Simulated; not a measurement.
# AlN: forces, levels, charges and fields

Aim: for AlN, a database entry, slightly rescaled, find gap or metal, charges, bonding, and the stress on the cell. The atoms and the cell stay fixed.

Method: DFT, PBE0, no spin polarisation, plane waves, PAW.

**The experiment to reproduce.**

From “Self-assembly of well-separated AlN nanowires directly on sputtered metallic TiN films”, 2019, arxiv:1910.07391, for a bulk crystal of AlN at 10 K: band gap 6.034 eV (an exciton energy, a little under the gap).

The runs below are set against these values where they give the same quantity.

**1. The cell**

Symmetry: P6_3mc, No. 186, hexagonal system. The conventional cell has a = 3.098 Å, b = 3.098 Å, c = 4.957 Å, α = 90.00°, β = 90.00°, γ = 120.00°. Around Al (site symmetry 3m) lie 4 N at 1.88 to 1.91 Å. Around N (site symmetry 3m) lie 4 Al at 1.88 to 1.91 Å.

The coordinates stand in the input below.

**2. The run**

input.yaml reads:

```yaml
crystal:
  lattice:
    - [3.097944, 0.0, 0.0]
    - [-1.548972, 2.682903, 0.0]
    - [0.0, 0.0, 4.957109]
  atoms:
    - { symbol: Al, position: [0.33333, 0.66667, 0.0] }
    - { symbol: Al, position: [0.66666, 0.33333, 0.5] }
    - { symbol: "N", position: [0.33333, 0.66667, 0.385] }
    - { symbol: "N", position: [0.66666, 0.33333, 0.885] }
  symmetry: { tolerance: 0.0003 }
kpoints:
  mp_grid: { grid: [4, 4, 2], shift: [0, 0, 0] }
magnetization:
  spin_polarized: false
scf:
  occupations: { method: fermi_dirac, width: 0.0678 }
hamiltonian:
  pseudopotentials: { kind: paw }
  xc: pbe0
basis:
  ecutwfc: 420
  fft_grid_basis: typed
output:
  forces: true
  stress: true
  eigenvalues: true
  bader: true
  populations: true
  elf: true
  write_potential: true
  volumetric_format: npy
  dos:
    e_range: [-12, 8]
    de: 0.05
    projected: { site_lists: { Al: [Al], "N": ["N"] } }
```

Launch:

```
dft run input.yaml --threads 2 --pin off --max-ram 5120MiB --backend cpu --events-out ev --progress --plain --runs-dir out
```

Output (excerpt; [...] marks lines left out):

```text
Warning: the atoms were moved onto the symmetric positions of the space group found under crystal.symmetry.tolerance 3.0e-4 (fractional; no operation is sought that the atoms, as they stand in a round, miss by more than twice it, and no atom is moved by as much as it), and the run uses [...]
Warning: output.stress: scf.convergence.dr2_threshold = 1e-7 eV (the SCF's general default) is looser than the 4e-10 eV advised for a printed stress (1e-10 eV for each atom of the cell: 4). What an SCF threshold leaves in a stress goes as its square root, and in the free energy as the [...]
Warning: output.stress: scf.exx.energy_threshold = 1e-6 eV is looser than the 4e-8 eV advised for a stress under a hybrid functional (1e-8 eV for each atom of the cell: 4). Every SCF of the exchange loop can meet its threshold on dr2 while the loop round them stops early: no threshold on [...]
Warning: RAYON_NUM_THREADS=2 ignored (pool sized by the plan → 2); use --threads N
[...]
Pseudopotentials: kind: paw
Pseudopotential: Al, paw, valence charge 3, recommended cutoff 420 eV (normal), Al.paw
Pseudopotential: N, paw, valence charge 5, recommended cutoff 420 eV (normal), N.paw
Functional definition: PBE0
[...]
Crystal: 4 atoms, lattice volume = 41.201 Å³
Basis set: ecut = 420 eV, 785 PW (Γ), exchange–correlation on 48×48×72 points (8 copies of the dense FFT grid, shifted against one another)
Bands: 12, of which v1, the nominal top of the filled ones, is band 8 counted from 1 (7 counted from 0)
Symmetry: 12 space group operations
Space group: P63mc (ITA 186), of the structure as read, at distance tolerance 1.0e-3 Å
k-points: 8 of 32
[...]
SCF iter   1: F=—  HF=-1848.436648 eV  |F-HF|=—  |Δ(HF+E_count)|=         —  Δρ=1.09e-3  dr2=3.06e-4  ethr=1.77e-3  ⟨swp⟩=2.0  Hψ=718  notcnv=0
[...]
SCF 1 stopped early in 2 iterations: F = -1848.436892 eV  dr2 = 2.28e-5
[...]
Frozen-core exchange: fock
[...]
SCF 2 stopped early in 7 iterations: F = -1849.864183 eV  dr2 = 8.25e-7
[...]
hybrid outer 1: dexx = +7.562e-3 eV, tail = 9.37e-6 eV
Frozen-core exchange: fock
[...]
SCF iter   3: F=-1849.864195 eV  HF=-1849.864195 eV  |F-HF|=1.49e-9  |Δ(HF+E_count)|=   8.06e-8  Δρ=3.63e-6  dr2=2.33e-9  ethr=1.15e-10  ⟨swp⟩=4.4  Hψ=275  notcnv=0
[...]
hybrid outer 2: dexx = +1.123e-7 eV, tail = 8.19e-9 eV, Δε = 1.40e-3 eV (about 4.79e-5 eV left of the loop's levels), ΔF = 6.54e-4 eV/Å (tail 2.06e-4)
hybrid SCF converged: 2 outer / 10 inner (+2 warm-up), last move |dexx| = 1.12e-7 eV, tail = 8.19e-9 eV
Stability not checked: this state was not tested for a lower state beside it, because the functional holds exact exchange (a hybrid, or Hartree-Fock), whose exchange loop this test does not read (fock_operator; see scf.lower_state_search)
Free energy (F): -1849.864195 eV
Frozen-core exchange: fock
[...]
E sigma→0 (E₀):  -1849.864195 eV
Fermi energy:    9.254007 eV
[...]
--- Forces (eV/Å), atoms counted from 1 ---
  atom   1  Al     0.00000000    -0.00000000     0.16905063
  atom   2  Al     0.00000000     0.00000000     0.16905063
  atom   3  N     -0.00000000     0.00000000    -0.16906283
  atom   4  N      0.00000000    -0.00000000    -0.16906283
[...]
--- Stress (GPa, compression-positive) ---
        2.164730       0.000000       0.000000
        0.000000       2.164730      -0.000000
       -0.000000       0.000000      -0.280309
  P = ⅓ Tr σ = 1.3497 GPa (13.497 kbar)
--- Band table (eV; the first three rows and the last of 8) ---
  k-point 0: bands = ["-10.7823", "-8.4602", "-0.5595", "5.0003", "5.0003", "5.7244", "5.7244", "6.0584", "12.4483", "15.0453", "19.4011", "19.6433"]
[...]
--- Löwdin populations: 4 sites ---
  site symbol       q [e]
     0     Al      1.8572
     1     Al      1.8572
     2      N      6.0723
     3      N      6.0723
  spilling = 0.008805 (of n_electrons = 16.000000)
--- Bader charges: 4 sites ---
  site symbol  charge [e]  shift [e]
     0     Al      2.4762     0.0013
     1     Al      2.4762     0.0013
     2      N     -2.4762     0.0013
     3      N     -2.4762     0.0013
  estimated error of the sums over rays = 5.5e-4 e
```

Run time: 17 s. Hardware: 2 threads of AMD EPYC 9R45 (Zen 5), shared host; peak memory 0.49 GiB.

**3. Forces on the atoms, stress on the cell**

Sizes of the largest forces and where they point against the nearest neighbour:

```csv
atom,force (eV/Å),nearest,distance (Å),direction
N3,0.169,Al2,1.88,(others are as near)
N4,0.169,Al1,1.88,(others are as near)
Al1,0.169,N4,1.88,(others are as near)
Al2,0.169,N3,1.88,(others are as near)
```

Diagonalising the stress gives -0.28, 2.16, 2.16 GPa, so P = 1.35 GPa (positive in compression).

**4. Density of states**

Counts of states in windows (eV from the Fermi level; tetrahedra), total and projected:

```csv
from,to,total,Al s,Al p,N s,N p
-10.0,-9.0,0.20,0.03,0.04,0.00,0.13
-9.0,-8.0,2.35,0.31,0.41,0.09,1.53
-8.0,-7.0,1.27,0.16,0.15,0.07,0.87
-7.0,-6.0,1.60,0.10,0.28,0.03,1.18
-6.0,-5.0,2.16,0.08,0.29,0.03,1.73
-5.0,-4.0,3.72,0.04,0.37,0.01,3.24
-4.0,-3.0,0.71,0.00,0.04,0.00,0.66
-3.0,-2.0,0.00,0.00,0.00,0.00,0.00
-2.0,-1.0,0.00,0.00,0.00,0.00,0.00
-1.0,0.0,0.00,0.00,0.00,0.00,0.00
0.0,1.0,0.00,0.00,0.00,0.00,0.00
1.0,2.0,0.00,0.00,0.00,0.00,0.00
2.0,3.0,0.00,0.00,0.00,0.00,0.00
3.0,4.0,0.01,0.00,0.00,0.00,0.00
4.0,5.0,0.88,0.05,0.47,0.13,0.08
5.0,6.0,2.28,0.15,1.17,0.39,0.27
6.0,7.0,0.83,0.09,0.36,0.10,0.11
```

On the mesh the valence top lies at -3.20 eV and the conduction bottom at 3.19 eV on this scale.

**5. Charges**

Gathered by element (positive charge: electrons given up): Löwdin charges also hold the electrons that the projection spills.

```csv
element,atoms,Bader charge (e),Bader volume (Å³),Löwdin charge (e)
Al,2,+2.48,3.8,+1.14
N,2,-2.48,16.8,-1.07
```

The Löwdin projection spills 0.9 % of the electrons and depends on the orbitals chosen; where it disagrees with Bader's partition, neither is an observable.

**6. Real-space fields**

Maps in the plane spanned by b and c at height 0.333 along a (axes of the input's cell), one cell: b runs left to right (9 points from zero), c bottom to top (15 points), 90° apart. Inside the augmentation spheres the fields are the smooth ones.

Valence density. Values in e/Å³, 15 rows by 9 columns:
```
0.43 0.52 0.52 0.43 0.27 0.09 0.06 0.09 0.27
0.41 0.52 0.52 0.41 0.27 0.14 0.09 0.14 0.27
0.29 0.37 0.37 0.29 0.19 0.13 0.11 0.13 0.20
0.18 0.22 0.22 0.18 0.13 0.10 0.09 0.10 0.13
0.13 0.14 0.14 0.13 0.12 0.12 0.12 0.12 0.12
0.15 0.12 0.12 0.15 0.20 0.26 0.29 0.26 0.20
0.25 0.14 0.14 0.25 0.46 0.77 0.96 0.77 0.46
0.39 0.18 0.18 0.39 0.93 2.12 2.86 2.12 0.92
0.44 0.20 0.20 0.44 1.28 3.26 3.52 3.26 1.27
0.35 0.16 0.16 0.35 1.04 2.77 3.57 2.76 1.03
0.23 0.11 0.11 0.23 0.58 1.33 1.89 1.33 0.57
0.14 0.08 0.08 0.14 0.31 0.57 0.74 0.57 0.31
0.13 0.10 0.10 0.13 0.19 0.25 0.27 0.25 0.19
0.19 0.19 0.19 0.19 0.15 0.08 0.07 0.08 0.15
0.32 0.35 0.35 0.32 0.19 0.07 0.05 0.07 0.19
```

ELF. Ten even steps from '0' (0.01) to '9' (0.88):
```
888850005
888861016
677641014
355310001
122111111
211235553
611688888
822898689
822895059
722797379
511589998
200269996
111125652
344300000
777720002
```

Atoms within 0.2 Å of the plane, in fractions of b and c: Al at (0.67, 0.00), N at (0.67, 0.39).

Along short contacts, where the density is least:

```csv
contact,length (Å),minimum at (fraction),density (e/Å³),ELF
Al1–N4,1.877,none clear,–,–
```

**7. Results**

| quantity | value |
| --- | --- |
| largest force | 0.169 eV/Å on N |
| pressure | 1.3 GPa |
| formation energy (elements from separate runs) | -1.51 eV/atom |
| gap (mesh) | 6.39 eV, direct |
| Bader charges | Al +2.48, N -2.48 e |

The levels show a gap of 6.39 eV, direct at the points sampled. At 1.3 GPa the cell is compressed and would expand, and unequal principal stresses would change its shape. Against the elements' reference phases (Al fcc, N2 molecule; separate runs with the same functional) the formation energy is -1.51 eV per atom, so it holds against falling apart into elements. Al loses most charge (+2.48 e on average) and N gains most (-2.48 e).

Measured gap of AlN: 6.034 eV (an exciton energy, a little under the gap; 10 K; quoted in “Self-assembly of well-separated AlN nanowires directly on sputtered metallic TiN films”, 2019, arxiv:1910.07391). This calculation gives 6.39 eV (+5.9 %). 2 values of this kind are on record (6.034 to 6.0343 eV); this one was drawn at random. The calculation is for zero temperature, without spin-orbit coupling, at a pressure of 1.3 GPa, and reads a Kohn-Sham gap on the points sampled.

Keep in mind: hybrid functional on a coarse k mesh, so gap or metal on the mesh may not be true; the exchange threshold is loose for a stress; the SCF threshold is loose for a stress; hybrid pressures are less sure with W, Ta, Re, Os or Al on these datasets.
